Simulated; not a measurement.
**CdAu: substituted relatives**

One table from this session's results is given with a row withheld; the runs are named, their logs left out.

The COD cell was measured well above room temperature, so it is larger than a cold one.

Program: an electronic-structure code. Level of theory: DFT PBEsol, scalar-relativistic, plane waves, PAW. These are calculated values, not measurements.

### The structure to begin with

It takes space group Pm-3m (No. 221, cubic). The conventional cell has a = 3.317 Å, b = 3.317 Å, c = 3.317 Å, α = 90.00°, β = 90.00°, γ = 90.00°. Around Cd (site symmetry m-3m) lie 8 Au at 2.87 Å. Around Au (site symmetry m-3m) lie 8 Cd at 2.87 Å.

Structure file:

```cif
data_structure
_symmetry_space_group_name_H-M 'P 1'
_symmetry_Int_Tables_number 1
_cell_length_a 3.3174
_cell_length_b 3.3174
_cell_length_c 3.3174
_cell_angle_alpha 90.000
_cell_angle_beta 90.000
_cell_angle_gamma 90.000
_cell_volume 36.51
loop_
_atom_site_label
_atom_site_type_symbol
_atom_site_fract_x
_atom_site_fract_y
_atom_site_fract_z
_atom_site_occupancy
Cd1 Cd 0.50000 0.50000 0.50000 1
Au1 Au 0.00000 0.00000 0.00000 1
```

It is the result of an earlier relaxation at this level (volume 18.25 Å³/atom; gap on the mesh: none (metal)).

The first run:

input.yaml reads:

```yaml
crystal:
  lattice:
    - [3.2771564181, 0.0, 0.0]
    - [0.0, 3.2771564181, 0.0]
    - [0.0, 0.0, 3.2771564181]
  atoms:
    - { symbol: Sn, position: [0.5, 0.5, 0.5] }
    - { symbol: Au, position: [0.0, 0.0, 0.0] }
basis:
  ecutwfc: 420
kpoints:
  mp_grid: { grid: [6, 6, 6] }
hamiltonian:
  xc: pbesol
scf:
  occupations: { method: gaussian, width: 0.1 }
output:
  forces: true
  stress: true
  eigenvalues: true
```

Launch:

```console
$ dft run input.yaml --threads 1 --pin off --max-ram 2560MiB --backend cpu --events-out ev --progress --plain --runs-dir out
```

Steps of the session up to this table: Quick check of gap, pressure and forces (SnAu); Coarse relaxation (SnAu); Full relaxation (SnAu); A first look at the start (MgAu); Relaxing cell and atoms (MgAu); A first look at the start (CdAg); Relaxing cell and atoms (CdAg).

One table of the session follows, with a row left open; its other results are not shown here.

It belongs to the step «The crystals compared». Lengths are those of the vectors of the cell that was run:

| swap | volume (Å³/atom) | a (Å) | b (Å) | c (Å) | ΔH_f (eV/atom) |
| --- | --- | --- | --- | --- | --- |
| none | 18.25 | 3.317 | 3.317 | 3.317 | -0.186 |
| Cd → Sn | ? | ? | ? | ? | ? |
| Cd → Mg | 17.30 | 3.259 | 3.259 | 3.259 | -0.598 |
| Au → Ag | 18.13 | 3.310 | 3.310 | 3.310 | -0.079 |

Q: Estimate the row for Cd → Sn from the others.

As computed: volume (Å³/atom): 21.18; a (Å): 3.486; b (Å): 3.486; c (Å): 3.486; ΔH_f (eV/atom): -0.043. In the column «volume (Å³/atom)» it is the highest.

Lengths are those of the computed cell. ΔH_f is taken against the elements in their standard states, computed with the same functional; temperature and zero-point motion are left out.

Wall-clock times with 2 atoms in the input: PBEsol single point (3 runs), 1.1 to 1.5 s each; PBEsol cell relaxation (5 runs), 6.4 to 25 s each. They ran on one thread of Arm Neoverse V1. This isn't a like-for-like benchmark. The hosts were shared with other jobs. The program was a development build.
